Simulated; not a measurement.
# Calculated ¹⁰¹Ru nuclear quadrupole resonance for PRu2

Cell: a computed structure from the Materials Project (it need not be an observed phase).

Space group Pnma (No. 62); a = 5.8442, b = 3.8657, c = 6.9971 Å.

| site | Wyckoff | site symmetry | x | y | z |
| --- | --- | --- | --- | --- | --- |
| P | 4c | .m. | 0.7499 | 0.2500 | 0.6107 |
| Ru5 | 4c | .m. | 0.0132 | 0.7500 | 0.6501 |
| Ru9 | 4c | .m. | 0.3614 | 0.2500 | 0.5793 |

One atom of each set is listed.

Level of theory: DFT, PBE, plane waves and PAW (field gradients read without the response of the frozen cores, which leaves them typically 4 to 6 % off), scalar-relativistic, 420 eV cutoff, Γ-centred 5×8×5 k-points, Fermi–Dirac smearing 0.05 eV.

¹⁰¹Ru: I = 5/2, Q = 457.0 mb (year-2017 value). Static lattice, zero field.

(1) At which frequencies do the ¹⁰¹Ru NQR lines lie?

(2) And for 99Ru (I = 5/2, Q = 79.00 mb) on Ru5?

## Answers

(1) For I = 5/2 and η = 0 the lines are 3|C_Q|/20 and twice that; η pulls their ratio below 2. At large η the states mix, and weaker lines appear at sums of the main ones; lines under 5 % of the strongest are left out.

```csv
site,atoms,V_zz (10²¹ V/m²),C_Q (MHz),η,line frequencies (MHz)
Ru5,4,-5.46,-60.3,0.94,"15.3, 16.1, 31.4"
Ru9,4,-1.83,-20.2,0.61,"4.06, 5.71"
```

(2) C_Q scales with Q to -10.4 MHz, with lines at 2.64, 2.79, 5.43 MHz.

At this cell the principal stresses reach 5 GPa in size with PBE, which can matter for small gradients. The largest force is 0.3 eV/Å, so the atoms aren't at the calculated equilibrium and relaxing them would move these values. The run finds no gap above 0.1 eV (a metal, or nearly one), so the gradients can move by 10 % or more with the k-mesh. Without spin–orbit coupling (the program notes it for Ru) the gradients can shift by some per cent, and by up to a factor of two, as the program warns.

Cost: the run behind this (12 atoms in its input) took 32 s on one thread of Intel Xeon Platinum 8488C (Sapphire Rapids), with a peak memory of 0.75 GiB. Launch command: `dft run input.yaml --threads 1 --pin off --max-ram 3072MiB --backend cpu --events-out ev --progress --plain --runs-dir out`. The host was shared, so the time is rough. The program was a development build.
